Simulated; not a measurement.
Crystal: EuMg2Bi2.

```
Bi Eu Mg
1.0
     4.77160    0.00000    0.00000
    -2.38580    4.13233    0.00000
     0.00000    0.00000    7.83650
Bi Eu Mg
2 1 2
Direct
  0.33333 0.66667 0.75008
  0.66667 0.33333 0.24992
  0.00000 0.00000 0.00000
  0.33333 0.66667 0.37240
  0.66667 0.33333 0.62760
```

| Quantity | Value |
| --- | --- |
| Program | unnamed code |
| Task | relaxation of cell and atoms |
| Functional | revPBE |
| Dispersion | D3(BJ) |
| Potentials or basis | built-in PAW |
| Cutoff | 420 eV (not typed: the program's choice for these potentials) |
| k mesh | 7 × 7 × 4 |
| Occupations | fermi-dirac, width 0.05 eV |
| Spin | collinear spin, ferromagnetic start |
| Starting moments | [0.0, 0.0, 7.0, 0.0, 0.0] μB |

At the start: volume 30.90 Å³/atom.

**Question.** Where does the relaxation end?

**Answer.** It ends after 5 steps and the volume is 29.65 Å³/atom (-4.0 %); space group P-3m1 (No. 164, to 0.05 Å); moment 7.00 μB per cell.

The path:
| step | energy change (eV) | largest force (eV/Å) | volume (Å³) |
| --- | --- | --- | --- |
| 1 | 0.0000 | 0.1482 | 154.52 |
| 2 | -0.0347 | 0.1110 | 148.10 |
| 3 | -0.0367 | 0.0674 | 147.78 |
| 4 | -0.0377 | 0.0016 | 148.27 |
| 5 | -0.0362 | 0.0017 | 148.27 |

Final structure:
```
CELL_PARAMETERS angstrom
4.73378 0.00000 0.00000
-2.36689 4.09957 0.00000
0.00000 0.00000 7.64011
ATOMIC_POSITIONS crystal
Bi 0.33333 0.66667 0.75598
Bi 0.66667 0.33333 0.24402
Eu 0.00000 0.00000 0.00000
Mg 0.33333 0.66667 0.37166
Mg 0.66667 0.33333 0.62834
```

Caveat: the plane-wave basis is chosen anew once the cell has moved, so the energies of steps on either side of that aren't comparable; without U or exact exchange the f levels are misplaced, which can close gaps and shift moments and volumes; pairwise dispersion overbinds metals, which lowers pressure and volume; the PAW data sets come from PBE, with cores solved anew for the run's functional, which leaves a small shift of forces and pressure.

Timing: the revPBE+D3(BJ) cell relaxation behind this (5 atoms in its input) took 25 s of wall time on 2 threads of AMD EPYC 9R45 (Zen 5), with a peak memory of 0.72 GiB. Launch command: `dft run input.yaml --threads 2 --pin off --max-ram 5632MiB --backend cpu --events-out ev --progress --plain --runs-dir out`. The host was shared with other jobs. The program was a development build.
